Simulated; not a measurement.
**Al2Si2H4O9: the band gap up the ladder of functionals**

An exercise on one series of results from a longer session: the logs are not shown, and one member is left open.

The runs shown are made with an electronic-structure code. PAW datasets, plane waves. Calculated at 0 K for a non-magnetic cell.

**The structure to begin with**

The cell was relaxed beforehand with r2SCAN+rVV10.

Space group Cm (No. 8), monoclinic; conventional cell a = 5.115 Å, b = 8.888 Å, c = 7.118 Å, β = 91.8°, 9.51 Å³ an atom. Al has 6 O at 1.87–1.99 Å; Si has 4 O at 1.61–1.62 Å; H has 1 O at 0.96 Å.

As a file:

```cif
data_structure
_symmetry_space_group_name_H-M 'P 1'
_symmetry_Int_Tables_number 1
_cell_length_a 5.1274
_cell_length_b 5.1274
_cell_length_c 7.1180
_cell_angle_alpha 90.874
_cell_angle_beta 90.874
_cell_angle_gamma 120.165
_cell_volume 161.72
loop_
_atom_site_label
_atom_site_type_symbol
_atom_site_fract_x
_atom_site_fract_y
_atom_site_fract_z
_atom_site_occupancy
Al1 Al 0.00452 0.33270 0.48178 1
Al2 Al 0.33270 0.00452 0.48178 1
Si1 Si 0.66155 0.32035 0.86561 1
Si2 Si 0.32035 0.66155 0.86561 1
H1 H 0.86208 0.86208 0.64038 1
H2 H 0.47682 0.47682 0.31377 1
H3 H 0.02441 0.65008 0.21626 1
H4 H 0.65008 0.02441 0.21626 1
O1 O 0.99642 0.45780 0.96070 1
O2 O 0.45780 0.99642 0.96070 1
O3 O 0.54594 0.54594 0.93148 1
O4 O 0.28854 0.67006 0.64077 1
O5 O 0.67006 0.28854 0.64077 1
O6 O 0.04974 0.04974 0.63103 1
O7 O 0.03505 0.66150 0.35167 1
O8 O 0.66150 0.03505 0.35167 1
O9 O 0.29574 0.29574 0.34734 1
```

The first run:

Input file input.yaml:

```yaml
crystal:
  lattice:
    - [2.5572961031, -4.4441079266, 0.0005285667]
    - [2.5572961031, 4.4441079266, 0.0005285667]
    - [-0.2190480756, 0.0, 7.1146342303]
  atoms:
    - { symbol: Al, position: [0.0045239319, 0.3326980088, 0.4817824984] }
    - { symbol: Al, position: [0.3326980088, 0.0045239319, 0.4817824984] }
    - { symbol: Si, position: [0.6615505912, 0.3203494293, 0.8656110807] }
    - { symbol: Si, position: [0.3203494293, 0.6615505912, 0.8656110807] }
    - { symbol: H, position: [0.8620752818, 0.8620752818, 0.6403836097] }
    - { symbol: H, position: [0.4768247948, 0.4768247948, 0.3137711522] }
    - { symbol: H, position: [0.0244128012, 0.6500773488, 0.2162614375] }
    - { symbol: H, position: [0.6500773488, 0.0244128012, 0.2162614375] }
    - { symbol: O, position: [0.9964155264, 0.4577967699, 0.9606994759] }
    - { symbol: O, position: [0.4577967699, 0.9964155264, 0.9606994759] }
    - { symbol: O, position: [0.5459395523, 0.5459395523, 0.931483621] }
    - { symbol: O, position: [0.2885362545, 0.6700601993, 0.6407712016] }
    - { symbol: O, position: [0.6700601993, 0.2885362545, 0.6407712016] }
    - { symbol: O, position: [0.0497428511, 0.0497428511, 0.6310276791] }
    - { symbol: O, position: [0.0350521181, 0.6615005002, 0.3516717682] }
    - { symbol: O, position: [0.6615005002, 0.0350521181, 0.3516717682] }
    - { symbol: O, position: [0.2957440401, 0.2957440401, 0.3473400131] }
kpoints:
  mp_grid: { grid: [6, 6, 4] }
  band_path:
    path:
      - [[0.0, 0.0, 0.0], [-0.5, 0.5, -4.659768272183e-18], [-0.5, 0.5, -0.5], [-1.852462529019e-21, -1.151692448194e-21, -0.5], [0.0, 0.0, 0.0]]
      - [[2.141347692419e-17, 0.5, -0.5], [0.0, 0.0, 0.0], [2.242285095449e-17, 0.5, -3.241339316358e-17]]
    npoints: 10
hamiltonian:
  xc: pbe
scf:
  occupations: { method: fermi_dirac, width: 0.02 }
  n_extra_bands: 8
output:
  forces: true
  stress: true
  eigenvalues: true
```

Among the steps run: Band structure with PBE; r2SCAN; Single point with HSE06; Single point with PBE0.

One table of the session follows, with a row left open; its other results are not shown here.

| level | gap (eV) |
| --- | --- |
| PBE | 5.31 |
| r2SCAN | 6.00 |
| HSE06 | 7.19 |
| PBE0 | ? |

Q: Estimate the row for PBE0 from the others.

**Answer.** gap (eV): 7.95. In the column «gap (eV)» it is the highest.

Meshes: PBE 6×6×4, r2SCAN 6×6×4, HSE06 4×4×2, PBE0 4×4×2

PBE reaches 74 % of the HSE06 value, and r2SCAN 83 %. PBE0 lies 0.76 eV above HSE06, which differs from it by screening the long-range exchange.

Caveats from the session: Warnings in the runs' records: stress scf threshold loose, stress exchange threshold loose.

Wall time of the runs with 17 atoms in the input: PBE band structure, 3.8 s; r2SCAN single point, 4.4 s; HSE06 single point, 30 s; PBE0 single point, 34 s. They ran on one NVIDIA H100 GPU, with 2 threads of AMD EPYC 7R13 (Zen 3). The times give a sense of scale, and aren't a controlled comparison. The hosts were shared with other jobs. The program was a development build.
